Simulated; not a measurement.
Crystal: Ti3Nb.

```xyz
4
Lattice="-1.9776 1.9776 4.4915 1.9776 -1.9776 4.4915 1.9776 1.9776 -4.4915" Properties=species:S:1:pos:R:3 pbc="T T T"
Nb   -0.0331    0.0012    0.0182
Ti   -0.0146    0.0235    4.4988
Ti    1.9539    0.0251    2.2553
Ti   -0.0353    1.9491    2.2380
```

The cell comes from a database or a generator and needn't be the stable form of this composition.

The cell isn't the ideal one: atoms moved at random, drawn with an rms of 0.05 Å.

Below is the output of the program for this cell. Logs are shortened: lines on timing, memory, paths and dates and some standing lists are left out, and cuts for length are marked.

```text
Warning: RAYON_NUM_THREADS=2 ignored (pool sized by the plan → 2); use --threads N
Engine: dft, aarch64-unknown-linux-gnu
Pseudopotentials: kind: paw
Pseudopotential: Nb, paw, valence charge 13, recommended cutoff 420 eV (normal), Nb.paw
Pseudopotential: Ti, paw, valence charge 12, recommended cutoff 420 eV (normal), Ti.paw
Functional definition: PBEsol
  exchange = pbesol_x
  correlation = pbesol_c
Crystal: 4 atoms, lattice volume = 70.261 Å³
Basis set: ecut = 420 eV, 1371 PW (Γ), exchange–correlation on 72×72×72 points (8 copies of the dense FFT grid, shifted against one another)
Bands: 30, of which v1, the nominal top of the filled ones, is band 25 counted from 1 (24 counted from 0)
Symmetry: 1 space group operations
Space group: P1 (ITA 1), of the structure as read, at distance tolerance 4.1e-5 Å
k-points: 365 of 729 (time reversal used)
Non-local potential: Nb, projectors of the file, l = 0: 3, l = 1: 2, l = 2: 2, l = 3: 1
Non-local potential: Ti, projectors of the file, l = 0: 3, l = 1: 2, l = 2: 3, l = 3: 1
PAW form: soft (Blöchl's): semilocal exchange-correlation on the pseudo side does not see the compensation charge
PAW frozen core: Nb, regenerated for the run's functional, and the local potential with it (the file was generated under x = pbe(κ = 0.804, μ = 0.2195149727645171), c = pbe(β = 0.06672455060314922))
PAW frozen core: Ti, regenerated for the run's functional, and the local potential with it (the file was generated under x = pbe(κ = 0.804, μ = 0.2195149727645171), c = pbe(β = 0.06672455060314922))
PAW one-centre angular grid: Nb, 590 points (default); XC on 64 Gauss nodes
PAW one-centre angular grid: Ti, 590 points (default); XC on 64 Gauss nodes
Initial density: superposition of atomic densities (neutral atoms: chi_scale 0, normalization atom), corrected by the library's trained network
Initial wavefunctions: pseudopotential atomic-orbital guess
Functional: x = pbesol(κ = 0.804, μ = 0.12345679012345678), c = pbesol(β = 0.046)
SCF iter   1: F=—  HF=-11916.793238 eV  |F-HF|=—  |Δ(HF+E_count)|=         —  Δρ=8.92e-3  dr2=5.23e-2  ethr=1.77e-3  ⟨swp⟩=4.1  Hψ=42235  notcnv=0
preconditioner: auto → Kerker (q_TF=auto, 2.569 Å⁻¹)  [metal: Δε(μ)=0.001 eV  Ē_g=2.654 eV  σ=0.050 eV  W_gap=0.00  n_scr=14 (ndim 8)  ℏωp=18.3 eV  f_vac=0.000  D(μ)=6.68/eV (n_scr^D=92)]
SCF iter   2: F=—  HF=-11916.782504 eV  |F-HF|=—  |Δ(HF+E_count)|=   1.07e-2  Δρ=3.58e-3  dr2=7.61e-3  ethr=1.07e-4  ⟨swp⟩=2.5  Hψ=19068  notcnv=0
SCF iter   3: F=—  HF=-11916.780811 eV  |F-HF|=—  |Δ(HF+E_count)|=   1.69e-3  Δρ=7.28e-4  dr2=2.35e-4  ethr=1.55e-5  ⟨swp⟩=2.0  Hψ=13718  notcnv=0
SCF iter   4: F=—  HF=-11916.780807 eV  |F-HF|=—  |Δ(HF+E_count)|=   3.31e-6  Δρ=1.26e-4  dr2=8.08e-6  ethr=4.79e-7  ⟨swp⟩=2.0  Hψ=13715  notcnv=0
SCF iter   5: F=—  HF=-11916.780811 eV  |F-HF|=—  |Δ(HF+E_count)|=   3.51e-6  Δρ=2.63e-5  dr2=3.85e-7  ethr=1.65e-8  ⟨swp⟩=2.4  Hψ=14446  notcnv=0
SCF iter   6: F=-11916.780811 eV  HF=-11916.780811 eV  |F-HF|=1.57e-8  |Δ(HF+E_count)|=   1.40e-8  Δρ=6.43e-6  dr2=2.63e-8  ethr=2.04e-10  ⟨swp⟩=8.5  Hψ=66841  notcnv=0
SCF 1 converged in 6 iterations: F = -11916.780811 eV  dr2 = 2.63e-8
  greatest PAW one-centre occupation: 0.999 electrons in one spin orbital (limit 2), on the Ti atom at site 2 (counted from 0), in its partial waves of l = 0
SCF converged after 6 iterations
Free energy (F): -11916.780811 eV
Harris-Foulkes:  -11916.780811 eV  (|F-HF|=1.57e-8)
Internal energy: -11916.725067 eV  (E = F + TS)
E sigma→0 (E₀):  -11916.752939 eV
Entropy (-TS):   -0.055743 eV (-13.936 meV/atom)
Fermi energy:    14.275321 eV
--- Per-component energies (eV) ---
  E_band       = -545.354247
  E_kinetic    = 1210.748348
  E_local      = -3144.873213  (includes V_loc(G=0)·N_el)
  E_nonlocal   = 150.114420
  E_hartree    = 1217.481554
  E_xc         = -463.857145
  E_vxc        = -576.067353  (∫ρ·V_xc dr)
  E_paw        = -6085.167179  (= ΣΔE_a)
  E_vpaw       = -620.244481  (= ΣTr[D̂ρ^β])
  E_aug_tail   = 0.000352  (compensation charges beyond the density's cutoff)
  E_ewald      = -4801.779067
  E_core_change = 0.606862  (= ΣΔE_core)
  E_smearing   = -0.055743  (= −TS)
  E_closure    = 0.000000  (closes the sum)
  Σ components = -11916.780811   (vs F -11916.780811, Δ=0.00e0)
--- Forces (eV/Å), atoms counted from 1 ---
  atom   1  Nb     0.09930524     0.09338615    -0.03369748
  atom   2  Ti    -0.11756913    -0.14850029     0.02112910
  atom   3  Ti    -0.05136160    -0.24204248    -0.01428885
  atom   4  Ti     0.06962222     0.29715212     0.02685486
  max |Σ_I F_I| component: 4.50e-6 eV/Å
--- Stress (GPa, compression-positive) ---
       -4.818450       0.024056       0.017845
        0.024056      -4.824605      -0.059759
        0.017845      -0.059758      -5.274096
  P = ⅓ Tr σ = -4.9724 GPa (-49.724 kbar)
--- Band table (eV; the first three rows and the last of 365) ---
  k-point 0: bands = ["-42.1400", "-41.9951", "-41.9742", "-39.9048", "-18.6675", "-18.6656", "-18.6410", "-18.4343", "-18.4329", "-18.3562", "-18.2176", "-18.2103", "-18.1813", "-15.9977", "-15.9968", "-15.9736", "8.2211", "11.2772", "11.7753", "12.3003", "12.5082", "13.6126", "13.6204", "14.1127", "14.1203", "14.3392", "15.5186", "15.5331", "15.9672", "16.0779"]
  k-point 1: bands = ["-42.1313", "-42.0026", "-41.9743", "-39.9058", "-18.6868", "-18.6161", "-18.6118", "-18.4711", "-18.4212", "-18.3312", "-18.2683", "-18.2100", "-18.1857", "-16.0263", "-15.9964", "-15.9755", "8.5218", "11.5181", "12.0214", "12.4773", "12.6886", "13.2346", "13.7289", "13.8230", "14.2884", "14.5022", "15.2380", "15.3934", "15.6169", "16.1497"]
  k-point 2: bands = ["-42.1086", "-42.0214", "-41.9752", "-39.9075", "-18.7266", "-18.5611", "-18.5331", "-18.4958", "-18.4333", "-18.3654", "-18.2977", "-18.2052", "-18.1927", "-16.0671", "-15.9936", "-15.9804", "9.3541", "12.0879", "12.4664", "12.7256", "12.8048", "13.1147", "13.2058", "14.0940", "14.6049", "14.6954", "14.7806", "14.8209", "15.8474", "15.8977"]
  k-point 364: bands = ["-42.0919", "-42.0340", "-41.9776", "-39.9085", "-18.7281", "-18.5766", "-18.5462", "-18.4974", "-18.3826", "-18.3759", "-18.2987", "-18.2192", "-18.1977", "-16.0652", "-16.0014", "-15.9879", "10.1397", "12.0091", "12.3200", "12.5545", "13.1077", "13.2358", "13.4076", "13.9794", "14.2517", "14.7635", "14.8906", "14.9626", "15.5983", "15.8044"]
```

**Question.** What input gives this log?

**Answer.** Single point with PBEsol, no spin polarisation. The files as run (others can give the same):

input.yaml
```yaml
crystal:
  lattice:
    - [-1.977571, 1.977571, 4.491512]
    - [1.977571, -1.977571, 4.491512]
    - [1.977571, 1.977571, -4.491512]
  atoms:
    - { symbol: Nb, position: [0.002334, -0.006344, -0.008069] }
    - { symbol: Ti, position: [0.506752, 0.497129, 0.002249] }
    - { symbol: Ti, position: [0.257397, 0.74508, 0.500363] }
    - { symbol: Ti, position: [0.741932, 0.240224, 0.483877] }
hamiltonian:
  xc: pbesol
  pseudopotentials: { kind: paw }
kpoints:
  mp_grid: { grid: [9, 9, 9] }
scf:
  occupations: { method: fermi_dirac, width: 0.05 }
output:
  forces: true
  stress: true
  eigenvalues: true
  write_density: true
  write_potential: true
  elf: true
  volumetric_format: npy
```

Potentials or basis: built-in PAW.
Run with:
```sh
$ dft run input.yaml --threads 2 --pin off --max-ram 5632MiB --backend cpu --events-out ev --progress --plain --runs-dir out
```

Caveat: the PAW data sets come from PBE, with cores solved anew for the run's functional, which leaves a small shift of forces and pressure.
